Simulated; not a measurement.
# W2C: from a guess to a relaxed structure, part 3 of 3

Aim: relax a trial structure of W2C and see where it ends.

DFT PBE, scalar-relativistic, plane waves, PAW. Earlier steps stand in the parts before.

### Step 4. Variant: n_extra_bands 32

Contents of input.yaml:

```yaml
crystal:
  lattice:
    - [5.2426861991, 2.9e-09, 0.0]
    - [-2.6213431021, 4.5402994311, 0.0]
    - [0.0, 0.0, 4.7763769734]
  atoms:
    - { symbol: W, position: [0.6680232968, 0.6680232968, 0.2477767145] }
    - { symbol: W, position: [0.3319767032, 0.3319767032, 0.7522232855] }
    - { symbol: W, position: [0.0, 0.3319767032, 0.2477767145] }
    - { symbol: W, position: [0.3319767032, 0.0, 0.2477767145] }
    - { symbol: W, position: [0.6680232968, 0.0, 0.7522232855] }
    - { symbol: W, position: [0.0, 0.6680232968, 0.7522232855] }
    - { symbol: C, position: [0.0, 0.0, 0.0] }
    - { symbol: C, position: [0.6666666667, 0.3333333333, 0.5] }
    - { symbol: C, position: [0.3333333333, 0.6666666667, 0.5] }
basis:
  ecutwfc: 420
kpoints:
  mp_grid: { grid: [12, 12, 8] }
hamiltonian:
  xc: pbe
scf:
  occupations: { method: gaussian, width: 0.1 }
  n_extra_bands: 32
output:
  forces: true
  eigenvalues: true
  stress: true
```

On the command line:

```console
$ dft run input.yaml --threads 1 --pin off --max-ram 2560MiB --backend cpu --events-out ev --progress --plain --runs-dir out
```

Output, shortened:

```text
Warning: RAYON_NUM_THREADS=1 ignored (pool sized by the plan → 1); use --threads N
scf.n_extra_bands = 32 over 48 filled bands (N_el = 96.0): the run solves 80 bands
[...]
Pseudopotentials: kind: paw
Pseudopotential: W, paw, valence charge 14, recommended cutoff 420 eV (normal), W.paw
Pseudopotential: C, paw, valence charge 4, recommended cutoff 420 eV (normal), C.paw
Functional definition: PBE
[...]
Crystal: 9 atoms, lattice volume = 113.694 Å³
[...]
  atom   5  W     -0.00014900    -0.00000000    -0.00069506
  atom   6  W      0.00007450    -0.00012904    -0.00069506
  atom   7  C      0.00000000     0.00000000     0.00000000
  atom   8  C      0.00000000     0.00000000     0.00000000
[...]
--- Stress (GPa, compression-positive) ---
       -0.011079      -0.000000       0.000000
       -0.000000      -0.011079      -0.000000
        0.000000       0.000000      -0.008874
  P = ⅓ Tr σ = -0.0103 GPa (-0.103 kbar)
--- Band table (eV; the first three rows and the last of 131) ---
[...]
```

Run time: 25 s. Hardware: 1 thread of Intel Xeon 6975P-C (Granite Rapids), shared host; peak memory 1 GiB.

| run | ending | energy change | pressure (GPa) | gap (eV) | force (eV/Å) | cycles | time |
| --- | --- | --- | --- | --- | --- | --- | --- |
| step 3 | converged | 0 | 0.0 | 0.00 | 0.00 | - | 2.7 min |
| variant | converged | 0.0 meV/atom | 0.0 | 0.00 | 0.00 | 6 | 25 s |

With the changed band count the energy agrees within 0.5 meV/atom.

### Step 5. Results

What follows sums up all 3 parts. Changes of volume or cell count from the first structure of part 1.

| quantity | value |
| --- | --- |
| symmetry at the end (tolerance 0.05 Å) | space group P-31m (No. 162) |
| conventional cell | a = 5.243 Å, b = 5.243 Å, c = 4.776 Å, α = 90.00°, β = 90.00°, γ = 120.00° |
| volume | 12.63 Å³/atom |
| energy over the elements | -0.01 eV/atom |
| gap on the mesh | none (metal) |

In words: The space group P-31m (No. 162) is kept, and the volume per atom shrinks by 0.6 % from the first guess. The formation energy of this structure is too near zero to say whether it is bound against the elements. No finished test with a distortion of lower symmetry is shown, so the end may be a saddle point. Spin-orbit coupling is left out for W.
